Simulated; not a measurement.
Crystal: MnPt.

```xyz
2
Lattice="2.8300 0.0000 0.0000 0.0000 2.8300 0.0000 0.0000 0.0000 3.6600" Properties=species:S:1:pos:R:3 pbc="T T T"
Pt    1.4150    1.4150    1.8300
Mn    0.0000    0.0000    0.0000
```

Base run:

* Program: an electronic-structure code
* Functional: PBEsol
* Potentials or basis: built-in PAW
* Cutoff: 420 eV (not typed: the program's choice for these potentials)
* k mesh: 8 × 8 × 6
* Occupations: fermi-dirac, width 0.05 eV
* Spin: collinear spin, ferromagnetic start
* Starting moments: [0.0, 1.0] μB
* Fixed moment: 1 μB

Its results: pressure -26.1 GPa; site moments Pt -0.13; Mn +1.14 μB.

Problem. The run is repeated on the same cell with these changes: fixed moment from 1 μB to 6 μB; moments at the start from [0.0, 1.0] to [0.0, 6.0]. What comes out?

Solution. Pressure 19.3 GPa; site moments Pt +1.04; Mn +4.38 μB.

Caveats: the total moment is fixed, so each spin has its own Fermi level; the PAW data sets come from PBE, with cores solved anew for the run's functional, which leaves a small shift of forces and pressure; the thresholds are loose for stress.

Run times: of two timed runs behind this (PBEsol single point; inputs of 2 atoms), the shorter needed 3.5 s of wall time and the longer 4.4 s, on 2 threads of Arm Neoverse V1. The hosts were shared, and the program was a development build.
